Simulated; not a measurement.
K2S: the effect of target pressure

Crystal: K2S.

```
CELL_PARAMETERS angstrom
0.00000 3.70694 3.70694
3.70694 0.00000 3.70694
3.70694 3.70694 0.00000
ATOMIC_POSITIONS crystal
K 0.25000 0.25000 0.25000
K 0.75000 0.75000 0.75000
S 0.00000 0.00000 0.00000
```

The cell is a database's computed one.

Alike in all runs:

```yaml
Program: an electronic-structure code
Task: relaxation of cell and atoms
Functional: PBEsol
Potentials_or_basis: all-electron LAPW, scalar-relativistic
Basis_error_allowed: 0.002 eV/atom
k_mesh: 6 × 6 × 6
Occupations: fermi-dirac, width 0.05 eV
Spin: no spin polarisation
```

Each run relaxes the cell or the atoms first.

| target pressure | relaxed volume (Å³/atom) | gap on the mesh (eV) |
| --- | --- | --- |
| 0 GPa | 32.88 | 2.35 |
| 5 GPa | 27.76 | 2.76 |
| 10 GPa | 25.05 | 3.01 |
| 20 GPa | ? | ? |
| 30 GPa | 19.90 | 2.92 |

**Question.** What does the run with target pressure 20 GPa give?

**Answer.** Relaxed volume 21.87 Å³/atom; gap on the mesh 3.11 eV.

Worked out: In Murnaghan's law V^(-B') rises as a straight line in P. The other rows fit best with B' = 3.5, V0 = 32.87 Å³/atom and B0 = 22 GPa, which gives 21.82 Å³/atom at 20 GPa, against the run's 21.87. A parabola through the other rows of the gap on the mesh, of slope -0.00495 eV per GPa there, gives 3.21 eV, against the run's 3.11.

Caveats: the volume moved by over 15 % (some runs).

A k mesh can miss the band edges.

Cost: 5 timed runs behind this (PBEsol cell relaxation; inputs of 3 atoms) took 3.2 to 5.7 s of wall time each (median 4.1 s), on 2 threads of Intel Xeon 6975P-C (Granite Rapids). Launch command: `dft run input.yaml --threads 2 --pin off --max-ram 8192MiB --backend cpu --events-out ev --progress --plain --runs-dir out`. The hosts were shared with other jobs. The program was a development build.
